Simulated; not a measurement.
## Al3Cu2 under changes of volume

One of the cells (14.480 Å³/atom); the others are scaled copies at fixed shape and fractional positions:

```
Cu Al
1.0
     4.09195    0.00000    0.00000
    -2.04598    3.54373    0.00000
     0.00000    0.00000    4.99278
Cu Al
2 3
Direct
  0.66667 0.33333 0.16049
  0.33333 0.66667 0.83951
  0.66667 0.33333 0.65007
  0.33333 0.66667 0.34993
  0.00000 0.00000 0.00000
```

The cell comes from a database or a generator and needn't be the stable form of this composition.

- Program: an electronic-structure code
- Functional: PBE
- Potentials or basis: built-in PAW
- Cutoff: 420 eV (not typed: the program's choice for these potentials)
- k mesh: 8 × 8 × 6
- Occupations: fermi-dirac, width 0.05 eV
- Spin: no spin polarisation

```csv
volume (Å³/atom),energy over the lowest point (meV/atom),pressure (GPa),largest force (eV/Å)
13.611,?,?,?
13.901,28.86,9.2,0.130
14.190,14.86,6.4,0.113
14.480,5.71,3.8,0.097
14.769,0.90,1.6,0.082
15.059,0.00,-0.5,0.069
15.349,2.58,-2.3,0.056
```

Q: What does the run at 13.611 Å³/atom give?

A: Energy over the lowest point 48.28 meV/atom; pressure 12.4 GPa; largest force 0.149 eV/Å.

Worked out: A Birch-Murnaghan fit of order 3 (a polynomial in V^(-2/3)) to the other rows has its minimum at 14.99 Å³/atom with B0 = V·E''(V) = 102 GPa and B' = 4.8 at fixed shape and positions, which overstates the stiffness. It gives 48.35 meV/atom at 13.611 Å³/atom, against the run's 48.28, and -dE/dV = 12.4 GPa, against 12.4.

Energies are extrapolated to zero smearing.

Cost: 7 timed runs behind this (PBE single point; inputs of 5 atoms) took 1.8 to 3.5 s of wall time each (median 2.3 s), on 2 threads of Intel Xeon 6975P-C (Granite Rapids). Launch command: `dft run input.yaml --threads 2 --pin off --max-ram 5120MiB --backend cpu --events-out ev --progress --plain --runs-dir out`. The hosts were shared with other jobs. The program was a development build.
